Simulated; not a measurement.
A plane-wave DFT run (scalar-relativistic PAW potentials unless the input names others): input and command.

```yaml
crystal:
  lattice:
    - [2.24815984, 0.0, 0.0]
    - [-1.12407992, 1.94696353, 0.0]
    - [0.0, 0.0, 3.86307903]
  atoms:
    - { symbol: Ga, position: [0.6666666667, 0.3333333333, 0.5033801023] }
    - { symbol: Ga, position: [0.3333333333, 0.6666666667, 0.0033801023] }
    - { symbol: Sb, position: [0.6666666667, 0.3333333333, 0.8715198977] }
    - { symbol: Sb, position: [0.3333333333, 0.6666666667, 0.3715198977] }
basis:
  ecutwfc: 420
kpoints:
  mp_grid: { grid: [12, 12, 8] }
hamiltonian:
  xc: pbe
scf:
  occupations: { method: gaussian, width: 0.1 }
  max_iter: 75
output:
  forces: true
  eigenvalues: true
  stress: true
```

```bash
dft run input.yaml --threads 1 --pin off --max-ram 2560MiB --backend cpu --events-out ev --progress --plain --runs-dir out
```

Abridged log:
```
Basis set: ecut = 420 eV, 337 PW (Γ), exchange–correlation on 32×32×54 points (8 copies of the dense FFT grid, shifted against one another)
Bands: 34, of which v1, the nominal top of the filled ones, is band 28 counted from 1 (27 counted from 0)
Symmetry: 12 space group operations
k-points: 95 of 1152 (time reversal used)
SCF iter   1: F=—  HF=-20323.414603 eV  |F-HF|=—  |Δ(HF+E_count)|=         —  Δρ=1.77e0  dr2=2.80e2  ethr=1.77e-3  ⟨swp⟩=24.2  Hψ=33879  notcnv=0  defer=17
SCF iter   2: F=—  HF=-20241.479011 eV  |F-HF|=—  |Δ(HF+E_count)|=    8.19e1  Δρ=9.72e-1  dr2=8.94e1  ethr=1.77e-3  ⟨swp⟩=12.5  Hψ=23377  notcnv=0  defer=169
SCF iter   3: F=—  HF=-20200.467796 eV  |F-HF|=—  |Δ(HF+E_count)|=    4.10e1  Δρ=3.36e-1  dr2=1.29e1  ethr=1.77e-3  ⟨swp⟩=11.7  Hψ=17278  notcnv=0  defer=175
SCF iter   4: F=—  HF=-20191.926752 eV  |F-HF|=—  |Δ(HF+E_count)|=    8.54e0  Δρ=8.29e-2  dr2=6.44e-1  ethr=1.77e-3  ⟨swp⟩=13.0  Hψ=15103  notcnv=0  defer=197
SCF iter   5: F=—  HF=-20193.000511 eV  |F-HF|=—  |Δ(HF+E_count)|=    1.07e0  Δρ=2.48e-2  dr2=4.50e-2  ethr=1.15e-3  ⟨swp⟩=9.6  Hψ=12061  notcnv=0  defer=183
SCF iter   6: F=—  HF=-20193.028036 eV  |F-HF|=—  |Δ(HF+E_count)|=   2.75e-2  Δρ=7.67e-3  dr2=6.16e-3  ethr=8.03e-5  ⟨swp⟩=7.0  Hψ=13837  notcnv=0  defer=166
SCF iter   7: F=—  HF=-20193.026940 eV  |F-HF|=—  |Δ(HF+E_count)|=   1.10e-3  Δρ=1.48e-3  dr2=1.50e-4  ethr=1.10e-5  ⟨swp⟩=3.9  Hψ=9247  notcnv=0  defer=161
SCF iter   8: F=—  HF=-20193.027162 eV  |F-HF|=—  |Δ(HF+E_count)|=   2.22e-4  Δρ=1.80e-4  dr2=1.57e-6  ethr=2.69e-7  ⟨swp⟩=6.7  Hψ=12593  notcnv=5  defer=161
SCF iter   9: F=—  HF=-20193.027166 eV  |F-HF|=—  |Δ(HF+E_count)|=   4.09e-6  Δρ=3.11e-5  dr2=8.09e-8  ethr=1.79e-10  ⟨swp⟩=58.4  Hψ=85520  notcnv=0
SCF iter  10: F=-20193.027166 eV  HF=-20193.027166 eV  |F-HF|=4.17e-9  |Δ(HF+E_count)|=   1.50e-8  Δρ=1.15e-5  dr2=8.73e-9  ethr=1.44e-10  ⟨swp⟩=13.7  Hψ=32494  notcnv=0
SCF 1 converged in 10 iterations: F = -20193.027166 eV  dr2 = 8.73e-9
SCF converged after 10 iterations
Free energy (F): -20193.027166 eV
Harris-Foulkes:  -20193.027166 eV  (|F-HF|=4.17e-9)
Internal energy: -20193.025323 eV  (E = F + TS)
E sigma→0 (E₀):  -20193.026244 eV
Entropy (-TS):   -0.001843 eV (-0.461 meV/atom)
Fermi energy:    72.720680 eV
--- Forces (eV/Å), atoms counted from 1 ---
  atom   1  Ga     0.00000000     0.00000000    24.76011631
  atom   2  Ga     0.00000000     0.00000000    24.76011631
  atom   3  Sb     0.00000000     0.00000000   -24.76011106
  atom   4  Sb     0.00000000     0.00000000   -24.76011106
--- Stress (GPa, compression-positive) ---
     5755.483723       0.000000       0.000000
        0.000000    5755.483723       0.000000
        0.000000       0.000000    5699.262534
  P = ⅓ Tr σ = 5736.7433 GPa (57367.433 kbar)
```

Task: The run was meant for a cell not far from equilibrium. Find the fault.

Result: The fault is a lattice far too small (lattice vectors times 0.529). Setting it back cures it. The run converged all the same, with an energy at zero smearing 85.6 eV/atom above the reference's, pressure 5736.74 GPa, largest force 24.760 eV/Å, no gap on the mesh, so convergence alone doesn't show that an input is right. A reference run of the cell with lattice vectors 4.2484 0.0000 0.0000; -2.1242 3.6792 0.0000; 0.0000 0.0000 7.3002 Å and the atoms in their places converged, and the end of its own relaxation has pressure 2.46 GPa, largest force 0.000 eV/Å, no gap on the mesh (its cell was held, or driven to that pressure on purpose).

Time: 27 s on 1 thread of Arm Neoverse V1, with other jobs on the host, peak memory 0.31 GiB.